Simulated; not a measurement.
**MgTe under changes of volume**

One of the cells (32.423 Å³/atom); the others are scaled copies at fixed shape and fractional positions:

```xyz
4
Lattice="4.5200 0.0000 0.0000 -2.2600 3.9144 0.0000 0.0000 0.0000 7.3300" Properties=species:S:1:pos:R:3 pbc="T T T"
Te    2.2600    1.3048    6.4870
Te    0.0000    2.6096    2.8220
Mg    2.2600    1.3048    3.6650
Mg    0.0000    2.6096    0.0000
```

* Program: an electronic-structure code
* Functional: PBE
* Potentials or basis: built-in PAW
* Cutoff: 420 eV (not typed: the program's choice for these potentials)
* k mesh: 7 × 7 × 4
* Occupations: fermi-dirac, width 0.05 eV
* Spin: no spin polarisation

```tsv
volume (Å³/atom)	energy over the lowest point (meV/atom)	pressure (GPa)	gap on the mesh (eV)	largest force (eV/Å)
30.477	61.59	5.4	2.86	0.270
31.126	41.85	4.3	2.75	0.257
31.774	26.39	3.3	2.66	0.245
32.423	?	?	?	?
33.071	6.78	1.6	2.47	0.222
33.720	1.94	0.8	2.38	0.212
34.368	0.00	0.1	2.30	0.202
```

Problem. What does the run at 32.423 Å³/atom give?

Solution. Energy over the lowest point 14.82 meV/atom; pressure 2.4 GPa; gap on the mesh 2.56 eV; largest force 0.233 eV/Å.

Worked out: A Birch-Murnaghan fit of order 3 (a polynomial in V^(-2/3)) to the other rows has its minimum at 34.51 Å³/atom, just outside them, with B0 = V·E''(V) = 34 GPa and B' = 4.0 at fixed shape and positions, which overstates the stiffness. It gives 14.82 meV/atom at 32.423 Å³/atom, against the run's 14.82, and -dE/dV = 2.4 GPa, against 2.4. A straight line through the other rows of the gap, of slope -4.66 eV per unit of ln V (its deformation potential), gives 2.57 eV, against the run's 2.56.

Energies are extrapolated to zero smearing.

Caveats: odd divisions of the mesh miss points on the zone boundary, where band edges often lie, so the gap on the mesh can be too wide; spin-orbit coupling is left out, which moves the levels of the heavy elements.

Run times: 7 timed runs behind this (PBE single point; inputs of 4 atoms) took 6.6 to 9.8 s of wall time each (median 7.7 s), on one thread of Intel Xeon at 2.3 GHz. Launch command: `dft run input.yaml --threads 1 --pin off --max-ram 3584MiB --backend cpu --events-out ev --progress --plain --runs-dir out`. The hosts were shared, and the program was a development build.
